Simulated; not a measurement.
Input of a run:

The input input.yaml:

```yaml
crystal:
  lattice:
    - [4.2921, 0.0, 0.0]
    - [0.0, 4.2921, 0.0]
    - [0.0, 0.0, 4.2921]
  atoms:
    - { symbol: Yb, position: [0.0, 0.0, 0.0], spin: 1.0 }
    - { symbol: Al, position: [0.5, 0.0, 0.5] }
    - { symbol: Al, position: [0.5, 0.5, 0.0] }
    - { symbol: Al, position: [0.0, 0.5, 0.5] }
hamiltonian:
  xc: r2scan0
  pseudopotentials: { kind: paw }
magnetization:
  spin_polarized: true
kpoints:
  mp_grid: { grid: [3, 3, 3] }
scf:
  occupations: { method: fermi_dirac, width: 0.05 }
output:
  forces: true
  stress: true
  eigenvalues: true
  write_density: true
  write_potential: true
  elf: true
  volumetric_format: npy
```

Potentials or basis: built-in PAW.

The run is started by

```console
$ dft run input.yaml --threads 2 --pin off --max-ram 5632MiB --backend cpu --events-out ev --progress --plain --runs-dir out
```

Task: Predict the net moment.

Result: 0.26 μB per cell.

Task: Predict the absolute moment.

Result: 0.26 μB per cell.

Task: Estimate the pressure.

Result: -2.6 GPa.

Caveat: the k mesh is coarse (spacing up to 0.49 Å⁻¹), so the values aren't converged, least of all with exact exchange; the magnetic or orbital state may not be the lowest; spin-orbit coupling is left out, which moves the levels of the heavy elements; the PAW data sets come from PBE, with cores solved anew for the run's functional, which leaves a small shift of forces and pressure; the thresholds are loose for stress. The state reached can hang on the start; a lower one may exist.

Run time: the r2SCAN0 single point behind this (4 atoms in its input) took 29 s of wall time on 2 threads of Intel Xeon Platinum 8488C (Sapphire Rapids), with a peak memory of 0.94 GiB. The host was shared, and the program was a development build.
